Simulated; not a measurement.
SrCo2P2: convergence with k mesh

Input of the first run (k mesh 2 × 2 × 3); the others differ in this setting and in those tied to it:

input.yaml

```yaml
crystal:
  lattice:
    - [-1.897, 1.897, 5.805]
    - [1.897, -1.897, 5.805]
    - [1.897, 1.897, -5.805]
  atoms:
    - { symbol: Sr, position: [0.001571, 0.004916, 0.002584] }
    - { symbol: Co, position: [0.232627, 0.746029, 0.482089], spin: 2.0 }
    - { symbol: Co, position: [0.759961, 0.23944, 0.497518], spin: 2.0 }
    - { symbol: P, position: [0.647054, 0.638911, -0.003214] }
    - { symbol: P, position: [0.346006, 0.353938, -0.010361] }
hamiltonian:
  xc: pbesol
  pseudopotentials: { kind: paw, source: jth, xc_functional: pbe }
magnetization:
  spin_polarized: true
kpoints:
  mp_grid: { grid: [2, 2, 3] }
scf:
  occupations: { method: cold, width: 0.1 }
output:
  forces: true
  stress: true
  eigenvalues: true
```

Potentials or basis: JTH PAW.

The run is started by

```bash
$ dft run input.yaml --threads 2 --pin off --max-ram 5632MiB --backend cpu --events-out ev --progress --plain --runs-dir out
```

The cell isn't the ideal one: atoms moved at random, drawn with an rms of 0.05 Å.

Hardware: 2 threads of Arm Neoverse V2, on a shared host.

**Question.** The values tried are 2 × 2 × 3, 3 × 3 × 4, 4 × 4 × 5, 4 × 4 × 6, 5 × 5 × 7, 7 × 7 × 9, 8 × 8 × 11, loosest first. From which on does the absolute moment stay within 0.02 μB of the tightest run that finished?

**Answer.** From 5 × 5 × 7 on.

```tsv
k mesh	energy less the tightest run, at zero smearing (meV/atom)	pressure (GPa)	largest force (eV/Å)	absolute moment (μB)	SCF cycles	CPU time (s)	peak memory (GiB)
2 × 2 × 3	19.57	-6.15	1.402	1.41	17	34	0.66
3 × 3 × 4	1.18	-7.18	1.269	1.10	19	100	0.85
4 × 4 × 5	0.23	-7.43	1.272	0.76	19	230	1.2
4 × 4 × 6	-0.29	-7.31	1.261	0.94	19	230	1.4
5 × 5 × 7	1.97	-7.41	1.250	0.69	19	460	2
7 × 7 × 9	0.00	-7.45	1.248	0.70	17	1000	4.1
8 × 8 × 11	timed out after 310 s	-	-	-	-	-	-
```

Against the tightest run, the pressure stays within 0.1 GPa from 5 × 5 × 7 on; the largest force stays within 0.005 eV/Å from 5 × 5 × 7 on. Not settled before the last step: the energy (to 1 meV/atom). Meshes of other sizes hit other points, so gaps and Fermi surfaces needn't settle smoothly. The tightest run that finished is the yardstick and may itself not be fully converged.
